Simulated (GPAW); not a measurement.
# SnS (Pnma) in GPAW: convergence with empty bands an atom in the response

Aim: find how far empty bands an atom in the response must go before the results for SnS settle, at LDA. This setting moves, with any that are tied to it; all else stays.

Everything below comes from runs of GPAW 26.7.0. Logs are shortened: lines on timing, memory, paths and dates and some standing lists are left out, and cuts for length are marked. The log counts tension as positive stress, the text compression.

**1. The cell of the first run**

It takes space group Pnma (No. 62, orthorhombic). Conventional cell: a = 11.049 Å, b = 3.933 Å, c = 4.275 Å, α = 90.00°, β = 90.00°, γ = 90.00°. Around Sn (site symmetry m) lie 3 S at 2.59 to 2.63 Å. S (site symmetry m) is surrounded by 3 Sn at 2.59 to 2.63 Å.

The cell isn't the ideal one: volume scaled by 0.96.

**2. With empty bands an atom in the response 2**

run.py reads:

```python
import numpy as np
from ase.dft.bandgap import bandgap
from ase.io import read, write
from gpaw import GPAW, PW
from gpaw.response.df import DielectricFunction

atoms = read('SnS.xyz')

calc = GPAW(mode=PW(450),
            xc='LDA',
            kpts={'size': (2, 4, 3), 'gamma': True},
            occupations={'name': 'fermi-dirac', 'width': 0.001},
            nbands=62,
            convergence={'density': 1e-06},
            maxiter=150,
            txt='gpaw.txt')
atoms.calc = calc
energy = atoms.get_potential_energy()
calc.write('gs.gpw')
write('result.traj', atoms)
print(f'Energy: {energy:.6f} eV')
print('Fermi level:', round(calc.get_fermi_level(), 4), 'eV')
print(f'Gap: {bandgap(calc)[0]:.4f} eV, direct: {bandgap(calc, direct=True)[0]:.4f} eV')

for size in [(2, 3, 3)]:
    name = 'x'.join(str(n) for n in size)
    dense = calc.fixed_density(kpts={'size': size, 'gamma': True},
                               nbands=62, convergence={'bands': 56, 'eigenstates': 1e-7},
                               update_fermi_level=True, txt=f'dense-{name}.txt')
    dense.write(f'{name}.gpw', mode='all')
    df = DielectricFunction(f'{name}.gpw', frequencies=np.array([0.0]), hilbert=False, eta=0.001,
                            ecut=80, nbands=56, intraband=False, txt=f'df-{name}.txt')
    for xc in ['RPA']:
        for direction in ['x', 'y', 'z', [0, 1, 1], [1, 0, 1], [1, 1, 0]]:
            e0, e = df.get_macroscopic_dielectric_constant(xc=xc, direction=direction)
            print(f'{name} {xc} {direction}: {e0:.4f} without, {e:.4f} with local fields')
```

SnS.xyz reads:

```xyz
8
Lattice="11.0486300930 0.0000000000 0.0000000000 0.0000000000 3.9331150161 0.0000000000 0.0000000000 0.0000000000 4.2754252521" Properties=species:S:1:pos:R:3 pbc="T T T"
Sn     9.7294236599      2.9498362621      3.7632293069
Sn     6.8435214796      0.9832787540      1.6255166808
Sn     4.2051086134      2.9498362621      2.6499085713
Sn     1.3192064331      0.9832787540      0.5121959452
S      1.6484556099      2.9498362621      2.2262139288
S      3.8758594366      0.9832787540      0.0885013027
S      7.1727706564      2.9498362621      4.1869239494
S      9.4001744831      0.9832787540      2.0492113233
```

Potentials or basis: the program's PAW data sets (release 1.2.1) made for this functional, pw.

The run is started by

```console
$ OMP_NUM_THREADS=1 python run.py
```

gpaw.txt:

```text
__  _  _
 | _ |_)|_||  |
 |__||  | ||/\| - 26.7.0

Input parameters:
  mode=PW(ecut=450.00000000000006),
  convergence={'density': 1e-06},
  kpts=MonkhorstPack(size=(2, 4, 3), gamma=True),
  maxiter=150,
  nbands=62,
  occupations=Occupations(name='fermi-dirac', width=0.001),
  xc=XC(name='LDA')

Diagonalizing LCAO Hamiltonian
Converting LCAO to pw mode
   .--------------------------.
  /|                S     Sn  |
 * |         Sn               |
 | |   S                      |
 | |                    S     |
 | .--------------Sn----------.
 |/  Sn    S                 /
 *--------------------------*

Atoms  # Å, Bohr magnetons
|   | symbol |        x |        y |        z |    initial magnetic moments |
|---|--------|----------|----------|----------|-----------------------------|
| 0 |     Sn | 9.729424 | 2.949836 | 3.763229 | ( 0.0000,  0.0000,  0.0000) |
| 1 |     Sn | 6.843521 | 0.983279 | 1.625517 | ( 0.0000,  0.0000,  0.0000) |
| 2 |     Sn | 4.205109 | 2.949836 | 2.649909 | ( 0.0000,  0.0000,  0.0000) |
| 3 |     Sn | 1.319206 | 0.983279 | 0.512196 | ( 0.0000,  0.0000,  0.0000) |
| 4 |      S | 1.648456 | 2.949836 | 2.226214 | ( 0.0000,  0.0000,  0.0000) |
| 5 |      S | 3.875859 | 0.983279 | 0.088501 | ( 0.0000,  0.0000,  0.0000) |
| 6 |      S | 7.172771 | 2.949836 | 4.186924 | ( 0.0000,  0.0000,  0.0000) |
| 7 |      S | 9.400174 | 0.983279 | 2.049211 | ( 0.0000,  0.0000,  0.0000) |

Unit cell  # Å
| periodic |         x |        y |        z |   lengths |    angles |
|----------|-----------|----------|----------|-----------|-----------|
|      yes | 11.048630 | 0.000000 | 0.000000 | 11.048630 | 90.000000 |
|      yes |  0.000000 | 3.933115 | 0.000000 |  3.933115 | 90.000000 |
|      yes |  0.000000 | 0.000000 | 4.275425 |  4.275425 | 90.000000 |

Number of symmetries: 2
Symmetry operations  # r_c * U_cc + t_c -> r_c
|   | kind |            matrix            |
|---|------|------------------------------|
| 0 |  E   |  1, 0, 0,  0, 1, 0,  0, 0, 1 |
| 1 |  i   | -1, 0, 0,  0,-1, 0,  0, 0,-1 |

BZ-sampling:
  Number of BZ points: 24
  Number of IBZ points: 14

  Monkhorst-Pack size: [2, 4, 3]
  Monkhorst-Pack shift: [0.25, 0.125, 0.0]

K-points  # in reciprocal-cell coordinates
|     |                                coordinates |     weight |
|-----|--------------------------------------------|------------|
|   0 | (  0.00000000,   0.00000000,   0.00000000) | 0.04166667 |
|   1 | (  0.00000000,   0.00000000,   0.33333333) | 0.08333333 |
|   2 | (  0.00000000,   0.25000000,  -0.33333333) | 0.08333333 |
|   3 | (  0.00000000,   0.25000000,   0.00000000) | 0.08333333 |
|   4 | (  0.00000000,   0.25000000,   0.33333333) | 0.08333333 |
|   5 | (  0.00000000,   0.50000000,   0.00000000) | 0.04166667 |
|   6 | (  0.00000000,   0.50000000,   0.33333333) | 0.08333333 |
|   7 | (  0.50000000,   0.00000000,   0.00000000) | 0.04166667 |
|   8 | (  0.50000000,   0.00000000,   0.33333333) | 0.08333333 |
|   9 | (  0.50000000,   0.25000000,  -0.33333333) | 0.08333333 |
| ... |                                            |            |
|  13 | (  0.50000000,   0.50000000,   0.33333333) | 0.08333333 |

Plane wave coefficients: 4082
Cutoff: 450.00000000000006 eV

Spin-components: 1 (collinear spins)
Bands:           62
Projectors:      44
Spin-degeneracy: 2
Datatype:        complex128

Parallelization:
  kpt:    1
  domain: 1
  band:   1

Density:
  Valence electrons: 80.0
  Components: 1
  Grid points: [56 20 21]
  Charge: 0.0  # |e|

Potential:
  Grid points: [56 20 21]

species:
  Sn:
    name:    Tin
    Z:       50.0
    valence: 14
    core:    36
    charge:  0.0  # [|e|]
    compensation charges:
      type: gauss
      rc: 0.38  # [Å]
      lmax: 2
    cutoffs:
      filter: 2.23  # [Å]
      core: 2.35  # [Å]
    projectors
    | kind |    occ | energy [eV] | rcut [Å] |
    |------|--------|-------------|----------|
    |   5s |  2.000 |     -10.799 |    1.201 |
    |   5p |  2.000 |      -3.869 |    1.270 |
    |   4d | 10.000 |     -25.910 |    1.185 |
    |    s |        |      16.413 |    1.201 |
    |    p |        |      23.342 |    1.270 |
    |    d |        |       1.302 |    1.185 |

    Using partial waves for Sn as LCAO basis

  S:
    name:    Sulfur
    Z:       16.0
    valence: 6
    core:    10
    charge:  0.0  # [|e|]
    compensation charges:
      type: gauss
      rc: 0.24  # [Å]
      lmax: 2
    cutoffs:
      filter: 1.77  # [Å]
      core: 1.66  # [Å]
    projectors
    | kind |    occ | energy [eV] | rcut [Å] |
    |------|--------|-------------|----------|
    |   3s |  2.000 |     -17.278 |    0.974 |
    |   3p |  4.000 |      -7.106 |    0.979 |
    |    s |        |       9.933 |    0.974 |
    |    p |        |      20.105 |    0.979 |
    |    d |        |       0.000 |    0.900 |

    Using partial waves for S as LCAO basis

Reference energy: -714760.683018  # eV

eigensolver:
  PPCG
  Converge bands: occupied
  niter=2

density mixing:
  MSR1-Mixer
  Pratt-step length: 0.05
  Maximum mixing coefficient: 0.75
  Old densities: 10
  SVD Regularization: 0.005
  Good broyden scale: 1.0
  Trust region scale: 1.0
  Backstep threshold: 4.0
  History deletion threshold: 6.0
  Fourier metric: weight=20.0, sigma=0.015

occupation numbers:
  Fermi-Dirac:
    width: 0.0010  # eV

poisson solver:
  ecut: 3600.0000000000005  # eV

xc functional:
  name: None

convergence criteria:
- Maximum integral of absolute [dens]ity change: 1e-06 electrons / valence electron
- Maximum [total energy] change in last 3 cyles: 0.0005 eV / valence electron
- Maximum integral of absolute [eigenst]ate change: 4e-08 eV^2 / valence electron
maximum number of iterations: 150

SCF iterations
|iter     | |      energy | eigst |  dens |
|---------|-|-------------|-------|-------|
|iter:   1| |  -42.232538 | +0.15 |       |
|iter:   2| |  -42.089754 | -1.40 | -1.26 |
|iter:   3| |  -41.355140 | -1.70 | -1.31 |
|iter:   4| |  -41.263610 | -2.28 | -1.74 |
|iter:   5| |  -41.254862 | -3.36 | -2.13 |
|iter:   6| |  -41.256339c| -4.12 | -2.56 |
|iter:   7| |  -41.254295c| -4.65 | -2.83 |
|iter:   8| |  -41.254240c| -5.70 | -3.25 |
|iter:   9| |  -41.254242c| -6.86 | -3.93 |
|iter:  10| |  -41.254242c| -7.76c| -4.52 |
|iter:  11| |  -41.254242c| -8.19c| -5.17 |
|iter:  12| |  -41.254242c| -8.47c| -5.60 |
|iter:  13| |  -41.254242c| -8.94c| -6.28c|

Converged in 13 steps
Energy contributions relative to reference atoms: (reference = -714760.683018)

Energy contributions:
  Kinetic:          50.223002
  Coulomb:         -49.349292
  Zero:              0.141787
  External:          0.000000
  Xc:              -42.269740
  Entropy:          -0.000000
  Spinorbit:         0.000000
  ----------------------------
  Free energy:     -41.254242
  Extrapolated:    -41.254242

dipole moment: (0.000030, 0.000011, 0.000012)  # |e|*Ang

Fermi level: 6.776
Eigenvalues  # (at kpt = [0.000, 0.000, 0.000])
| band index |      eig [eV] | occ [0-2] |
|------------|---------------|-----------|
|          0 |       -15.040 |     2.000 |
|        ... |               |           |
|         32 |         2.819 |     2.000 |
|         33 |         2.847 |     2.000 |
|         34 |         3.610 |     2.000 |
|         35 |         3.921 |     2.000 |
|         36 |         4.163 |     2.000 |
|         37 |         4.938 |     2.000 |
[... 8 lines left out ...]
|         46 |        10.196 |     0.000 |
|         47 |        11.175 |     0.000 |
|        ... |               |           |
|         61 |        15.327 |     0.000 |

Gap: 0.860 eV
Transition (v -> c):
  (s=0, k=1, n=39, [0.00, 0.00, 0.33]) -> (s=0, k=0, n=40, [0.00, 0.00, 0.00])
Direct/indirect transitions are different
Direct gap: 1.184 eV
Transition at: (s=0, k=1, n=39, [0.00, 0.00, 0.33])
# Writing to gs.gpw (mode='')
```

Wall time 2.6 min (1 thread of Arm Neoverse V1, shared host); peak memory 0.51 GiB.

What came out:

| Quantity | Value |
| --- | --- |
| Free energy | -41.2542 eV |
| Band gap on the k mesh | 0.86 eV, indirect (least direct gap 1.18 eV) |
| Electronic dielectric tensor (diagonal) | 20.92, 25.00, 17.82 |

**3. With empty bands an atom in the response 3**

run.py, as its differences from that of step 2:

```diff
@@ -27,3 +27,3 @@
     dense = calc.fixed_density(kpts={'size': size, 'gamma': True},
-                               nbands=62, convergence={'bands': 56, 'eigenstates': 1e-7},
+                               nbands=70, convergence={'bands': 64, 'eigenstates': 1e-7},
                                update_fermi_level=True, txt=f'dense-{name}.txt')
@@ -31,3 +31,3 @@
     df = DielectricFunction(f'{name}.gpw', frequencies=np.array([0.0]), hilbert=False, eta=0.001,
-                            ecut=80, nbands=56, intraband=False, txt=f'df-{name}.txt')
+                            ecut=80, nbands=64, intraband=False, txt=f'df-{name}.txt')
     for xc in ['RPA']:
```

SnS.xyz is that of step 2.

Potentials or basis: the program's PAW data sets (release 1.2.1) made for this functional, pw.

The run is started by

```console
$ OMP_NUM_THREADS=1 python run.py
```

Run time: 3.2 min. Hardware: 1 thread of Arm Neoverse V1, shared host; peak memory 0.53 GiB.

Results:

| Property | Result |
| --- | --- |
| Free energy | -41.2542 eV |
| Band gap on the k mesh | 0.86 eV, indirect (least direct gap 1.18 eV) |
| Electronic dielectric tensor (diagonal) | 21.05, 25.16, 18.04 |

**4. With empty bands an atom in the response 5**

run.py, as its differences from that of step 3:

```diff
@@ -27,3 +27,3 @@
     dense = calc.fixed_density(kpts={'size': size, 'gamma': True},
-                               nbands=70, convergence={'bands': 64, 'eigenstates': 1e-7},
+                               nbands=86, convergence={'bands': 80, 'eigenstates': 1e-7},
                                update_fermi_level=True, txt=f'dense-{name}.txt')
@@ -31,3 +31,3 @@
     df = DielectricFunction(f'{name}.gpw', frequencies=np.array([0.0]), hilbert=False, eta=0.001,
-                            ecut=80, nbands=64, intraband=False, txt=f'df-{name}.txt')
+                            ecut=80, nbands=80, intraband=False, txt=f'df-{name}.txt')
     for xc in ['RPA']:
```

SnS.xyz is that of step 3.

The run is started by

```console
$ OMP_NUM_THREADS=1 python run.py
```

Wall time 3.8 min (1 thread of Arm Neoverse V1, shared host); peak memory 0.55 GiB.

What came out:

```yaml
Free_energy: -41.2542 eV
Band_gap_on_the_k_mesh: 0.86 eV, indirect (least direct gap 1.18 eV)
Electronic_dielectric_tensor_diagonal: 21.11, 25.23, 18.12
```

**5. With empty bands an atom in the response 8**

run.py, as its differences from that of step 4:

```diff
@@ -27,3 +27,3 @@
     dense = calc.fixed_density(kpts={'size': size, 'gamma': True},
-                               nbands=86, convergence={'bands': 80, 'eigenstates': 1e-7},
+                               nbands=110, convergence={'bands': 104, 'eigenstates': 1e-7},
                                update_fermi_level=True, txt=f'dense-{name}.txt')
@@ -31,3 +31,3 @@
     df = DielectricFunction(f'{name}.gpw', frequencies=np.array([0.0]), hilbert=False, eta=0.001,
-                            ecut=80, nbands=80, intraband=False, txt=f'df-{name}.txt')
+                            ecut=80, nbands=104, intraband=False, txt=f'df-{name}.txt')
     for xc in ['RPA']:
```

SnS.xyz is that of step 4.

The run is started by

```console
$ OMP_NUM_THREADS=1 python run.py
```

Wall time 5.9 min (1 thread of Arm Neoverse V1, shared host); peak memory 0.59 GiB.

It converged, with:

* Free energy: -41.2542 eV
* Band gap on the k mesh: 0.86 eV, indirect (least direct gap 1.18 eV)
* Electronic dielectric tensor (diagonal): 21.15, 25.30, 18.18

**6. With empty bands an atom in the response 12**

run.py, as its differences from that of step 5:

```diff
@@ -27,3 +27,3 @@
     dense = calc.fixed_density(kpts={'size': size, 'gamma': True},
-                               nbands=110, convergence={'bands': 104, 'eigenstates': 1e-7},
+                               nbands=142, convergence={'bands': 136, 'eigenstates': 1e-7},
                                update_fermi_level=True, txt=f'dense-{name}.txt')
@@ -31,3 +31,3 @@
     df = DielectricFunction(f'{name}.gpw', frequencies=np.array([0.0]), hilbert=False, eta=0.001,
-                            ecut=80, nbands=104, intraband=False, txt=f'df-{name}.txt')
+                            ecut=80, nbands=136, intraband=False, txt=f'df-{name}.txt')
     for xc in ['RPA']:
```

SnS.xyz is that of step 5.

Potentials or basis: the program's PAW data sets (release 1.2.1) made for this functional, pw.

The run is started by

```console
$ OMP_NUM_THREADS=1 python run.py
```

Wall time 8.1 min (1 thread of Arm Neoverse V1, shared host); peak memory 0.65 GiB.

Results (log left out):

- Free energy: -41.2542 eV
- Band gap on the k mesh: 0.86 eV, indirect (least direct gap 1.18 eV)
- Electronic dielectric tensor (diagonal): 21.19, 25.36, 18.22

**7. With empty bands an atom in the response 18**

run.py, as its differences from that of step 6:

```diff
@@ -27,3 +27,3 @@
     dense = calc.fixed_density(kpts={'size': size, 'gamma': True},
-                               nbands=142, convergence={'bands': 136, 'eigenstates': 1e-7},
+                               nbands=190, convergence={'bands': 184, 'eigenstates': 1e-7},
                                update_fermi_level=True, txt=f'dense-{name}.txt')
@@ -31,3 +31,3 @@
     df = DielectricFunction(f'{name}.gpw', frequencies=np.array([0.0]), hilbert=False, eta=0.001,
-                            ecut=80, nbands=136, intraband=False, txt=f'df-{name}.txt')
+                            ecut=80, nbands=184, intraband=False, txt=f'df-{name}.txt')
     for xc in ['RPA']:
```

SnS.xyz is that of step 6.

The run is started by

```console
$ OMP_NUM_THREADS=1 python run.py
```

It took 12 min on 1 thread of Arm Neoverse V1, shared host; peak memory 0.73 GiB.

It converged, with:

```
Free energy                             : -41.2542 eV
Band gap on the k mesh                  : 0.86 eV, indirect (least direct gap 1.18 eV)
Electronic dielectric tensor (diagonal) : 21.22, 25.42, 18.25
```

**8. With empty bands an atom in the response 26**

run.py, as its differences from that of step 7:

```diff
@@ -27,3 +27,3 @@
     dense = calc.fixed_density(kpts={'size': size, 'gamma': True},
-                               nbands=190, convergence={'bands': 184, 'eigenstates': 1e-7},
+                               nbands=254, convergence={'bands': 248, 'eigenstates': 1e-7},
                                update_fermi_level=True, txt=f'dense-{name}.txt')
@@ -31,3 +31,3 @@
     df = DielectricFunction(f'{name}.gpw', frequencies=np.array([0.0]), hilbert=False, eta=0.001,
-                            ecut=80, nbands=184, intraband=False, txt=f'df-{name}.txt')
+                            ecut=80, nbands=248, intraband=False, txt=f'df-{name}.txt')
     for xc in ['RPA']:
```

SnS.xyz is that of step 7.

The run is started by

```console
$ OMP_NUM_THREADS=1 python run.py
```

It took 20 min on 1 thread of Arm Neoverse V1, shared host; peak memory 0.83 GiB.

The run converged. Its results:

```
Free energy                             : -41.2542 eV
Band gap on the k mesh                  : 0.86 eV, indirect (least direct gap 1.18 eV)
Electronic dielectric tensor (diagonal) : 21.23, 25.45, 18.27
```

**9. Result**

```
empty bands an atom in the response  dielectric constant  SCF cycles  CPU time (s)  peak memory (GiB)
                                  2               21.245          13           160               0.51
                                  3               21.415          13           190               0.53
                                  5               21.488          13           230               0.55
                                  8               21.546          13           360               0.59
                                 12               21.590          13           490               0.65
                                 18               21.630          13           710               0.73
                                 26               21.650          13          1200               0.83
```

Against the tightest run, the dielectric constant stays within 0.05 from 18 on. The tightest run that finished is the yardstick and may itself not be fully converged.

Caveats: all runs use coarse meshes; the long-wavelength limit can be off by a per cent or two; spin-orbit coupling is left out, which moves the levels of the heavy elements; an odd mesh through Γ misses points on the zone boundary, where band edges often lie.
